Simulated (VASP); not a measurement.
# Can a plain input be trusted? Energy and pressure at two fixed cells, 6 materials

Plain means here: program defaults, coarse mesh. The error is the difference from a run with the tightest settings of the same material. Wanted: energy difference within 1 meV/atom; pressure within 0.1 GPa; forces within 0.005 eV/Å; gap on the mesh within 0.01 eV.

| Material | Functional | Energy difference: error (meV/atom) | Pressure: error (GPa) | Forces: error (eV/Å) | Gap on the mesh: error (eV) | Worst error over its tolerance |
|---|---|---|---|---|---|---|
| GaAs (R3m) | PBE+rVV10L | 1.0 | 0.13 | 0.0031 | 0.019 | 1.9 |
| CdTe (R3m) | LDA (Wigner) | 7.2 | 0.17 | 0.0026 | 0.061 | 7.2 |
| SiC (R3m) | optPBE exchange with PBE correlation | 0.5 | 0.85 | 0.0010 | 0.450 | 45 |
| InP (R3m) | LDA (Wigner) | 0.8 | 0.24 | 0.0034 | 0.030 | 3 |
| BN (R3m) | optPBE-vdW | 1.3 | 6.36 | 0.0031 | 0.048 | 64 |
| ZnS (P1) | BLYP | 0.3 | 0.81 | 0.0116 | 0.019 | 8.1 |

6 of the 6 plain inputs miss the tolerance; the largest miss is BN (R3m), at 64 times it.

## A tuned input: BN (R3m), energy and pressure at two fixed cells

OptPBE-vdW; PAW potentials N, B (PBE set).

INCAR:
```
SYSTEM = BN
AGGAC    = 0.0          
ALGO     = Normal         ! electronic algorithm
EDIFF    = 1E-6           ! SCF threshold, eV
ENCUT    = 900            ! plane-wave cutoff, eV
GGA      = OR             ! functional
GGA_COMPAT= .False.      
ISIF     = 2              ! what is computed and relaxed
ISMEAR   = 0              ! smearing method
KPAR     = 4            
LASPH    = .False.        ! aspherical terms in the spheres
LCHARG   = .False.        ! write CHGCAR
LREAL    = .False.        ! projectors in reciprocal space
LUSE_VDW = .True.       
LWAVE    = .False.        ! write WAVECAR
NBANDS   = 11             ! bands
NELM     = 150            ! most SCF steps
PREC     = Low            ! precision mode
SIGMA    = 0.02           ! smearing width, eV
```

KPOINTS:
```
Automatic mesh
0
Gamma
  6 6 6
  0 0 0
```

POSCAR.step1:
```
BN
1.0
    0.0000000000      1.8309526724      1.8309526724
    1.8309526724      0.0000000000      1.8309526724
    1.8309526724      1.8309526724      0.0000000000
N B
1 1
Direct
    0.2500000000      0.2500000000      0.2500000000
    0.0079612500      0.0079612500      0.0079612500
```

POSCAR.step2:
```
BN
1.0
    0.0000000000      1.8130010000      1.8130010000
    1.8130010000      0.0000000000      1.8130010000
    1.8130010000      1.8130010000      0.0000000000
N B
1 1
Direct
    0.2500000000      0.2500000000      0.2500000000
    0.0079612500      0.0079612500      0.0079612500
```

Commands (each step's output is kept before the next begins):
```
cat potpaw_PBE.64/N/POTCAR potpaw_PBE.64/B/POTCAR > POTCAR
cp POSCAR.step1 POSCAR
mpirun -np 4 vasp_std > vasp.out
rm WAVECAR CHG
cp POSCAR.step2 POSCAR
mpirun -np 4 vasp_std > vasp.out
```

Space groups are those of the cells as run; some cells were distorted on purpose.

Timing: 6 timed runs behind this (inputs of 2 to 4 atoms) needed 7.5 to 34 min of wall time each (median 16 min), on 2 to 4 MPI ranks of various AMD EPYC and Intel Xeon processors. Among them: PBE+rVV10L relaxation (2 atoms), 18 min on 4 MPI ranks; optPBE-vdW relaxation (2 atoms), 22 min on 4 MPI ranks; BLYP relaxation (4 atoms), 34 min on 4 MPI ranks. The times give a sense of scale, and aren't a controlled comparison. The hosts were shared with other jobs, which can slow a run.
